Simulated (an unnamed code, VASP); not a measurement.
# Cross-check of Si62Sb (Sb-vacancy pair (E centre) in Si) between VASP and the unnamed code, part 2 of 3

Aim: how closely do two programs agree when they are given the same cell, functional and k mesh? Of the first pair: The structure shown is the start of the unnamed-code relaxation below; VASP solves that cell, so the two are compared at the walk's first step.

VASP 6.6.1 and the unnamed code.

So far: The starting structure; the unnamed code: relaxation, PBE.

**3. VASP: single point, PBE, start cell, pair 1**

Level of this step: PBE; plane waves and PAW (Si, Sb) (VASP).

The same cell, functional, mesh and smearing now go to VASP, with its own data sets.

Lines of VASP's logs that name or quote its potential files are left out.

INCAR reads:

```
SYSTEM = Si62Sb
PREC = Accurate
ENCUT = 400
EDIFF = 1E-06
NELM = 120
ISMEAR = -1
SIGMA = 0.01
LREAL = Auto
ALGO = Normal
GGA = PE
NELECT = 254
NBANDS = 176
LORBIT = 11
LWAVE = .FALSE.
LCHARG = .FALSE.
ISIF = 2
ISYM = 0
LASPH = .TRUE.
GGA_COMPAT = .FALSE.
NCORE = 2
```

POSCAR reads:

```
Si62Sb
1.0
   10.9395664828      0.0000000000      0.0000000000
    0.0000000000     10.9395664828      0.0000000000
    0.0000000000      0.0000000000     10.9395664828
Si Sb
62 1
Direct
    0.9971042728      0.9896801212      0.2476673097
    0.9943133030      0.2458911881      0.0084324182
    0.2495422469      0.9907850096      0.0059331419
    0.1264419392      0.1243263161      0.3858533157
    0.1306695290      0.3746578081      0.1343843929
    0.3698603602      0.1181048629      0.1318094279
    0.9891046871      0.0002941616      0.7487617551
    0.0086518968      0.2549184197      0.4953869067
    0.2455930045      0.0096251529      0.5028743149
    0.2517882225      0.2471925194      0.7395478617
    0.1342699459      0.1219658020      0.8800187846
    0.1147368136      0.3760915029      0.6287152248
    0.3807872100      0.1179107967      0.6189520408
    0.3692503726      0.3723582654      0.8839604399
    0.0075206819      0.4990678569      0.2420691902
    0.9930717547      0.7454826490      0.0072054958
    0.2421637095      0.4966652023      0.9930862891
    0.2407297404      0.7533053538      0.2451560584
    0.1162983014      0.6215597310      0.3807246847
    0.1328093762      0.8693927694      0.1197179982
    0.3774266564      0.6307482121      0.1340219471
    0.3695945362      0.8837512908      0.3711890235
    0.9983809230      0.4924180504      0.7422398331
    0.0045936007      0.7431619903      0.4927565465
    0.2393578396      0.4973939332      0.4994715292
    0.2541659219      0.7578882594      0.7563833551
    0.1246515575      0.6146445575      0.8713986075
    0.1149473338      0.8786071199      0.6224980680
    0.3805259565      0.6208683873      0.6164723265
    0.3747108267      0.8741913142      0.8640643132
    0.5027417685      0.9944375309      0.2590481080
    0.5026071196      0.2400775208      0.9961175792
    0.7566295258      0.9998454235      0.9912619938
    0.7517902115      0.2431372399      0.2583680080
    0.6262353276      0.1356107669      0.3725074487
    0.6357591053      0.3735947861      0.1266104102
    0.8832067537      0.1287556506      0.1187654010
    0.8853518113      0.3764790869      0.3783133460
    0.5063713456      0.9914004819      0.7475958040
    0.5032279852      0.2395803348      0.4988432593
    0.7489465888      0.9920190622      0.4925486772
    0.7522953504      0.2472081507      0.7603568216
    0.6227066686      0.1176860164      0.8828468674
    0.6298996410      0.3847416629      0.6261921815
    0.8778981338      0.1343046822      0.6199649694
    0.8663983180      0.3743673944      0.8682222476
    0.4977285899      0.5044270272      0.2402240531
    0.5001013531      0.7413301078      0.9932806295
    0.7441139476      0.4920056026      0.9953340930
    0.7579609314      0.7471160775      0.2430261751
    0.6162200313      0.6284273706      0.3693882209
    0.6272609624      0.8772808333      0.1354887328
    0.8684749999      0.6311780280      0.1187084518
    0.8645157936      0.8719805319      0.3738640838
    0.4940173825      0.4979551986      0.7410359462
    0.5077596090      0.7474971712      0.4926616615
    0.7462909077      0.4956608663      0.4906329706
    0.7594188502      0.7554505028      0.7513797748
    0.6209246967      0.6306196878      0.8665066404
    0.6217270137      0.8808398409      0.6163103456
    0.8677172916      0.6243754733      0.6168208777
    0.8788500911      0.8668307848      0.8687736406
    0.2415775803      0.2464508081      0.2439342550
```

KPOINTS reads:

```
Points of the shifted mesh
1
Reciprocal
 0.2500000000  0.2500000000  0.2500000000 1
```

The projector-augmented-wave data sets are Si and Sb (PBE family, release 64).

Run with:

```
$ mpirun -np 8 vasp_std
```

Numbers of over 12 decimals in the logs are rounded to 6 here.

The log of the run:

```text
[banner, memory and clock lines left out]
running    8 mpi-ranks, on    1 nodes
[...]
LDA part: xc-table for (Slater+PW92), standard interpolation
 POSCAR, INCAR and KPOINTS ok, starting setup
[...]
entering main loop
       N       E                     dE             d eps       ncg     rms          rms(c)
DAV:   1     0.570669125749E+03    0.57067E+03   -0.81671E+04   352   0.965E+02
DAV:   2    -0.271465839094E+03   -0.84213E+03   -0.79534E+03   424   0.163E+02
DAV:   3    -0.328326015273E+03   -0.56860E+02   -0.55678E+02   440   0.385E+01
DAV:   4    -0.329700249262E+03   -0.13742E+01   -0.13624E+01   432   0.725E+00
DAV:   5    -0.329749261477E+03   -0.49012E-01   -0.48924E-01   448   0.126E+00BRMIX: very serious problems
 the old and the new charge density differ
 old charge density:   253.00000 new  254.00000
    0.272E+01
DAV:   6    -0.325348476742E+03    0.44008E+01   -0.48020E+00   408   0.307E+00    0.168E+01
DAV:   7    -0.324553769358E+03    0.79471E+00   -0.18570E+01   416   0.484E+00    0.539E+00
DAV:   8    -0.323910580181E+03    0.64319E+00   -0.16133E+00   400   0.262E+00    0.240E+00
DAV:   9    -0.323688710084E+03    0.22187E+00   -0.40879E-01   424   0.114E+00    0.169E+00
[...]
DAV:  19    -0.323600631060E+03    0.26527E-04   -0.81085E-05   440   0.157E-02    0.170E-02
DAV:  20    -0.323600632499E+03   -0.14391E-05   -0.10765E-05   408   0.565E-03    0.859E-03
DAV:  21    -0.323600632530E+03   -0.31021E-07   -0.31381E-07   224   0.106E-03
   1 F= -.32360063E+03 E0= -.32359054E+03  d E =-.201860E-01
```

From OUTCAR (step 3):

```text
  Total       26.1544316     24.9331849     24.0347690    -16.4757719     -7.6671510    -19.3266874
  in kB       32.0077785     30.5132175     29.4137366    -20.1630402     -9.3830550    -23.6519890
  external PRESSURE =      30.6449109 kB  Pullay stress =       0.0000000 kB

 POSITION                                       TOTAL-FORCE (eV/Angst)
 -----------------------------------------------------------------------------------
     10.90789     10.82667      2.70937         0.446660      0.755262      0.344748
     10.87736      2.68994      0.09225         2.036193      2.318293     -2.191669
      2.72988     10.83876      0.06491         1.352682      0.867842     -1.372032
      1.38322      1.36008      4.22107        -1.932540     -1.167355     -1.123190
      1.42947      4.09859      1.47011        -3.027010      2.290282     -4.367012
      4.04611      1.29202      1.44194         2.295634     -1.766119     -2.036292
     10.82038      0.00322      8.19113         1.224236      0.627150     -0.015558
      0.09465      2.78870      5.41932        -0.708127     -0.241722      0.742691
      2.68668      0.10530      5.50123         0.550303     -1.788053      0.369178
      2.75445      2.70418      8.09033         0.062250      0.048565      0.942485
      1.46885      1.33425      9.62702        -1.082665      0.115651     -0.373287
      1.25517      4.11428      6.87787         1.944106     -0.661494     -0.770574
      4.16565      1.28989      6.77107        -0.010909      0.576417      0.791426
      4.03944      4.07344      9.67014         0.852648     -0.475414     -1.611195
[...]
-----------------------------------------------------------------------------------
    total drift:                                0.002195      0.000962      0.005224

  FREE ENERGIE OF THE ION-ELECTRON SYSTEM (eV)
  ---------------------------------------------------
  free  energy   TOTEN  =      -323.6006325302 eV

  energy  without entropy=     -323.5804464841  energy(sigma->0) =     -323.59053951

[... 3 further parts left out ...]
[key lines of the parts left out:]
E-fermi :   6.1494
```

The run ends at a pressure of 3.06 GPa, with forces up to 5.8 eV/Å.

**4. Differences**

Known differences besides the potentials themselves: the cutoff is 420 eV in the unnamed code and 400 eV in VASP (PREC = Accurate, projectors in real space). Total energies have different zeros and are not compared.

Forces on 7 of the 63 atoms, those with the largest forces and the largest differences (eV/Å; atoms numbered as in POSCAR):

| atom | unnamed code x, y, z | VASP x, y, z |
| --- | --- | --- |
| Si2 | 2.041, 2.327, -2.198 | 2.036, 2.318, -2.192 |
| Si5 | -2.936, 2.166, -4.281 | -3.027, 2.290, -4.367 |
| Si6 | 2.225, -1.714, -1.991 | 2.296, -1.766, -2.036 |
| Si24 | -1.800, 1.493, 1.148 | -1.799, 1.490, 1.144 |
| Si26 | -1.305, -1.789, -2.087 | -1.300, -1.783, -2.083 |
| Si37 | -1.825, -2.020, 1.980 | -1.817, -2.015, 1.975 |
| Sb63 | 2.931, -0.116, 3.893 | 2.972, -0.160, 3.968 |

The forces differ by 17 meV/Å r.m.s., which is 1.4 % of the r.m.s. force of 1.265 eV/Å (both taken over all components). The cell carries a charge of -1 e against a uniform background, so its pressure also hangs on how the neutralising background is counted, and in a defect's cell a gap may be the spacing between its levels.

**5. The unnamed code: relaxation, PBE**

The two programs are compared at the cell with which this relaxation starts, whose forces are those of its first step.

The structure compared here is the start of the unnamed-code relaxation; VASP solves that cell, so the two are compared at the walk's first step.

input.yaml reads:

```yaml
relax:
  f_tol: 0.02
  max_steps: 80
  random_displacement: { amplitude: 0.12, seed: 605 }
crystal:
  lattice:
    - [10.93956648, 0.0, 0.0]
    - [0.0, 10.93956648, 0.0]
    - [0.0, 0.0, 10.93956648]
  atoms:
    - { symbol: Si, position: [0.0, 0.0, 0.25] }
    - { symbol: Si, position: [0.0, 0.25, 0.0] }
    - { symbol: Si, position: [0.25, 0.0, 0.0] }
    - { symbol: Sb, position: [0.25, 0.25, 0.25] }
    - { symbol: Si, position: [0.125, 0.125, 0.375] }
    - { symbol: Si, position: [0.125, 0.375, 0.125] }
    - { symbol: Si, position: [0.375, 0.125, 0.125] }
    - { symbol: Si, position: [0.0, 0.0, 0.75] }
    - { symbol: Si, position: [0.0, 0.25, 0.5] }
    - { symbol: Si, position: [0.25, 0.0, 0.5] }
    - { symbol: Si, position: [0.25, 0.25, 0.75] }
    - { symbol: Si, position: [0.125, 0.125, 0.875] }
    - { symbol: Si, position: [0.125, 0.375, 0.625] }
    - { symbol: Si, position: [0.375, 0.125, 0.625] }
    - { symbol: Si, position: [0.375, 0.375, 0.875] }
    - { symbol: Si, position: [0.0, 0.5, 0.25] }
    - { symbol: Si, position: [0.0, 0.75, 0.0] }
    - { symbol: Si, position: [0.25, 0.5, 0.0] }
    - { symbol: Si, position: [0.25, 0.75, 0.25] }
    - { symbol: Si, position: [0.125, 0.625, 0.375] }
    - { symbol: Si, position: [0.125, 0.875, 0.125] }
    - { symbol: Si, position: [0.375, 0.625, 0.125] }
    - { symbol: Si, position: [0.375, 0.875, 0.375] }
    - { symbol: Si, position: [0.0, 0.5, 0.75] }
    - { symbol: Si, position: [0.0, 0.75, 0.5] }
    - { symbol: Si, position: [0.25, 0.5, 0.5] }
    - { symbol: Si, position: [0.25, 0.75, 0.75] }
    - { symbol: Si, position: [0.125, 0.625, 0.875] }
    - { symbol: Si, position: [0.125, 0.875, 0.625] }
    - { symbol: Si, position: [0.375, 0.625, 0.625] }
    - { symbol: Si, position: [0.375, 0.875, 0.875] }
    - { symbol: Si, position: [0.5, 0.0, 0.25] }
    - { symbol: Si, position: [0.5, 0.25, 0.0] }
    - { symbol: Si, position: [0.75, 0.0, 0.0] }
    - { symbol: Si, position: [0.75, 0.25, 0.25] }
    - { symbol: Si, position: [0.625, 0.125, 0.375] }
    - { symbol: Si, position: [0.625, 0.375, 0.125] }
    - { symbol: Si, position: [0.875, 0.125, 0.125] }
    - { symbol: Si, position: [0.875, 0.375, 0.375] }
    - { symbol: Si, position: [0.5, 0.0, 0.75] }
    - { symbol: Si, position: [0.5, 0.25, 0.5] }
    - { symbol: Si, position: [0.75, 0.0, 0.5] }
    - { symbol: Si, position: [0.75, 0.25, 0.75] }
    - { symbol: Si, position: [0.625, 0.125, 0.875] }
    - { symbol: Si, position: [0.625, 0.375, 0.625] }
    - { symbol: Si, position: [0.875, 0.125, 0.625] }
    - { symbol: Si, position: [0.875, 0.375, 0.875] }
    - { symbol: Si, position: [0.5, 0.5, 0.25] }
    - { symbol: Si, position: [0.5, 0.75, 0.0] }
    - { symbol: Si, position: [0.75, 0.5, 0.0] }
    - { symbol: Si, position: [0.75, 0.75, 0.25] }
    - { symbol: Si, position: [0.625, 0.625, 0.375] }
    - { symbol: Si, position: [0.625, 0.875, 0.125] }
    - { symbol: Si, position: [0.875, 0.625, 0.125] }
    - { symbol: Si, position: [0.875, 0.875, 0.375] }
    - { symbol: Si, position: [0.5, 0.5, 0.75] }
    - { symbol: Si, position: [0.5, 0.75, 0.5] }
    - { symbol: Si, position: [0.75, 0.5, 0.5] }
    - { symbol: Si, position: [0.75, 0.75, 0.75] }
    - { symbol: Si, position: [0.625, 0.625, 0.875] }
    - { symbol: Si, position: [0.625, 0.875, 0.625] }
    - { symbol: Si, position: [0.875, 0.625, 0.625] }
    - { symbol: Si, position: [0.875, 0.875, 0.875] }
  host:
    repeats: [2, 2, 2]
    atoms:
      - { symbol: Si, position: [0.0, 0.0, 0.5] }
      - { symbol: Si, position: [0.0, 0.5, 0.0] }
      # ... 6 more atoms of the perfect host
basis:
  ecutwfc: 420
  xc_grid: 2
hamiltonian:
  xc: pbe
kpoints:
  mp_grid: { grid: [1, 1, 1], shift: [0.25, 0.25, 0.25] }
magnetization:
  spin_polarized: true
  initial_magnetization: 1
  spin_locking: { lock_magnetization: hard }
scf:
  occupations: { method: fermi_dirac, width: 0.01 }
  max_iter: 120
output:
  forces: true
  charged_corrections:
    epsilon: 12.98
    static_epsilon: 12.98
    defect_position: [0.3125, 0.3125, 0.3125]
checkpoint:
  write: "../relax0.run"
  compress: false
  write_wavefunctions: true
  write_every: 100000
```

Run with:

```
$ dft run input.yaml --threads 2 --pin off --max-ram 4710MiB --backend cpu --events-out ev --progress --plain --runs-dir out
```

The log of the run:

```text
[...]
Crystal: 63 atoms, lattice volume = 1309.183 Å³
Basis set: ecut = 420 eV, 25677 PW (Γ), exchange–correlation on 150×150×150 points (8 copies of the dense FFT grid, shifted against one another)
Bands: 195, of which v1, the nominal top of the filled ones, is band 132 counted from 1 (131 counted from 0)
Symmetry: 1 space group operations
k-points: 1
[...]
Starting moments: Σ|m| = 1 μB on 63 of 63 sites
[...]
- { symbol: Sb, position: [0.279952, 0.282470, 0.279350] }
    - { symbol: Si, position: [0.122991, 0.122785, 0.374418] }
    - { symbol: Si, position: [0.122230, 0.375635, 0.121231] }
    - { symbol: Si, position: [0.375441, 0.122949, 0.122101] }
    - { symbol: Si, position: [-0.000700344, -0.00186366, 0.747825] }
    - { symbol: Si, position: [-0.00135842, 0.247612, 0.498726] }
[...]
- { symbol: Si, position: [0.623623, 0.623209, 0.873011] }
    - { symbol: Si, position: [0.622474, 0.872967, 0.621421] }
    - { symbol: Si, position: [0.874246, 0.623564, 0.622873] }
    - { symbol: Si, position: [0.874092, 0.873249, 0.872953] }
```

Run time: 6.9 min. Hardware: 2 threads of Arm Neoverse V1, shared host; peak memory 2.7 GiB.

**6. VASP: single point, PBE, start cell, pair 2**

The same cell, functional, mesh and smearing now go to VASP, with its own data sets.

INCAR reads:

```
SYSTEM = Si62Sb
PREC = Accurate
ENCUT = 400
EDIFF = 1E-06
NELM = 200
ISMEAR = -1
SIGMA = 0.01
LREAL = Auto
ALGO = Normal
GGA = PE
NBANDS = 176
ISPIN = 2
MAGMOM = 0 -0 0 0.02 -0 0.02 0 0 0 0 0 0.02 0 0 -0 0 0 0 0.01 -0 0 0 0.02 0.01 0.12 0.01 -0 0 0 0.01 0 0 0 -0 0 0.02 0 0 -0 -0.02 0 -0 0 -0 0 0.01 0.1 0.01 0.02 0.01 0 0 -0 0.01 0 0 0 0 0 -0 0 0 -0
LORBIT = 11
LWAVE = .FALSE.
LCHARG = .FALSE.
ISIF = 2
ISYM = 0
NUPDOWN = 1
LASPH = .TRUE.
GGA_COMPAT = .FALSE.
NCORE = 2
```

POSCAR is that of step 3.

KPOINTS is that of step 3.

Run with:

```
$ mpirun -np 8 vasp_std
```

The log of the run:

```text
[... set-up lines as in an earlier step ...]
 entering main loop
       N       E                     dE             d eps       ncg     rms          rms(c)
DAV:   1     0.562974846115E+03    0.56297E+03   -0.81291E+04   704   0.960E+02
DAV:   2    -0.276109936432E+03   -0.83908E+03   -0.78971E+03   840   0.163E+02
DAV:   3    -0.334101719274E+03   -0.57992E+02   -0.56840E+02   880   0.389E+01
DAV:   4    -0.335527295101E+03   -0.14256E+01   -0.14147E+01   880   0.735E+00
[...]
DAV:  17    -0.329777410877E+03   -0.24811E-05   -0.52300E-06   592   0.299E-03    0.356E-03
DAV:  18    -0.329777412136E+03   -0.12590E-05   -0.19274E-06   488   0.187E-03    0.236E-03
DAV:  19    -0.329777412234E+03   -0.97578E-07   -0.39635E-07   448   0.974E-04
   1 F= -.32977741E+03 E0= -.32977741E+03  d E =-.769330E-05  mag=     1.0000
```

Hardware: 8 MPI ranks of AMD EPYC 9R45 (Zen 5), shared host.

OUTCAR, selected parts (step 6):

```text
  FREE ENERGIE OF THE ION-ELECTRON SYSTEM (eV)
  ---------------------------------------------------
  free  energy   TOTEN  =      -329.7774122336 eV

  energy  without entropy=     -329.7774045403  energy(sigma->0) =     -329.77740839

 magnetization (x)
# of ion       s       p       d       tot
------------------------------------------
    1        0.000   0.001   0.000   0.002
    2       -0.001  -0.002   0.000  -0.002
    3        0.001   0.003   0.000   0.004
    4        0.001   0.002   0.000   0.003
    5       -0.000  -0.000   0.000  -0.000
    6        0.002   0.003   0.000   0.005
    7       -0.000   0.001   0.000   0.001
    8        0.000   0.001   0.000   0.001
    9        0.000   0.001   0.000   0.001
   10       -0.000  -0.000   0.000  -0.000
   11       -0.000  -0.000   0.000  -0.000
   12        0.001   0.013   0.000   0.014
   13        0.000   0.001   0.000   0.001
[...]
--------------------------------------------------
tot          0.066   0.305   0.002   0.372

[... 1 part as in an earlier step ...]
```

The run ends at a pressure of 1.91 GPa, with forces up to 5.9 eV/Å.

**7. Differences**

What differs besides the data sets and the points named for the pairs above, as far as they apply: VASP starts from the moments at which the unnamed code ended; the data sets hold 263 valence electrons in the unnamed code (on its default PAW (the set named soft_2) files) and 253 in VASP. Total energies have different zeros and are not compared.

Forces on 7 of the 63 atoms, those with the largest forces and the largest differences (eV/Å; atoms numbered as in POSCAR):

| atom | unnamed code x, y, z | VASP x, y, z |
| --- | --- | --- |
| Si2 | 2.053, 2.307, -2.211 | 2.048, 2.297, -2.205 |
| Si5 | -2.971, 2.213, -4.356 | -3.063, 2.337, -4.443 |
| Si6 | 2.264, -1.682, -1.996 | 2.335, -1.734, -2.040 |
| Si24 | -1.816, 1.465, 1.363 | -1.814, 1.461, 1.362 |
| Si26 | -1.390, -1.839, -2.092 | -1.388, -1.835, -2.088 |
| Si37 | -1.858, -2.048, 1.983 | -1.850, -2.042, 1.978 |
| Sb63 | 2.917, -0.241, 3.819 | 2.958, -0.284, 3.895 |

The forces differ by 17 meV/Å r.m.s., which is 1.4 % of the r.m.s. force of 1.279 eV/Å (both taken over all components). Moments aren't recorded for both runs of this pair, so they may hold unlike magnetic states.

**8. The unnamed code: relaxation, PBE**

This run makes the geometry at which the two programs are then compared.

The structure compared here is the end of the unnamed-code relaxation.

This is the run of step 5 again, met here at its other cell.

(Continued in part 3 of 3.)

[Lines on the potential files, build, host, timing and source positions are cut from VASP's logs without a mark.]

[Logs are printed without paths, hosts, clocks, repeated set-up lines and the standing remarks that a program may print on its own settings, such as how far it seeks lower states.]

[Hosts, paths, dates, database ids (printed as entryN), source tags and the programs' standing remarks are cut or masked in the printed files.]

[VASP runs that did not converge can be left out without a line of their own.]
